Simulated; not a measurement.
**CsH: levels along high-symmetry lines**

```
Cs H
1.0
     0.00000    3.18800    3.18800
     3.18800    0.00000    3.18800
     3.18800    3.18800    0.00000
Cs H
1 1
Cartesian
  0.0000 0.0000 0.0000
  3.1880 3.1880 3.1880
```

Atoms are numbered in the order listed.

The cell is COD entry 9008622, as deposited and not checked against the literature; nothing was relaxed.

Spin–orbit coupling is left out, though it moves levels of the heavy atoms by tenths of an eV or more.

Level of theory: DFT, r2SCAN, all-electron LAPW, scalar-relativistic.

Sampling and basis: a Γ-centred 8×8×8 k mesh, Fermi–Dirac smearing of 0.03 eV, basis error target 0.5 meV/atom, no spin polarisation.

Points in fractions of the reciprocal vectors of this cell: Γ (0, 0, 0), X (0.5, 0, 0.5), U (0.625, 0.25, 0.625), K (0.375, 0.375, 0.75), L (0.5, 0.5, 0.5), W (0.5, 0.25, 0.75). The path joins them by straight lines in the order Γ–X–U–K–Γ–L–W–X; legs that retrace an earlier one aren't tabulated. Energies are in eV from the top of the valence band.

Question: Is there a gap, and where are the band edges?

Answer: 2.68 eV, direct at L (0.5, 0.5, 0.5).

Question: List the levels between -20 and 5 eV at the symmetry points.

Answer: 
Γ: -8.15 (×3), -1.64
X: -8.85, -8.42 (×2), -1.14, 3.51
U: -8.74, -8.62, -8.36, -0.75, 3.83
K: -8.74, -8.62, -8.36, -0.75, 3.83
L: -8.98, -8.24 (×2), 0.00, 2.68
W: -8.64 (×2), -8.46, -0.72, 4.57 (×2)

Kohn–Sham gaps of semilocal functionals usually fall short of measured ones.

Timing: the run behind this (2 atoms in its input) took 2.9 s of wall time on one thread (processor not recorded). The command was `dft run input.yaml --threads 1 --pin off --max-ram 2048MiB --backend cpu --events-out ev --progress --plain --runs-dir out`. The program was a development build.
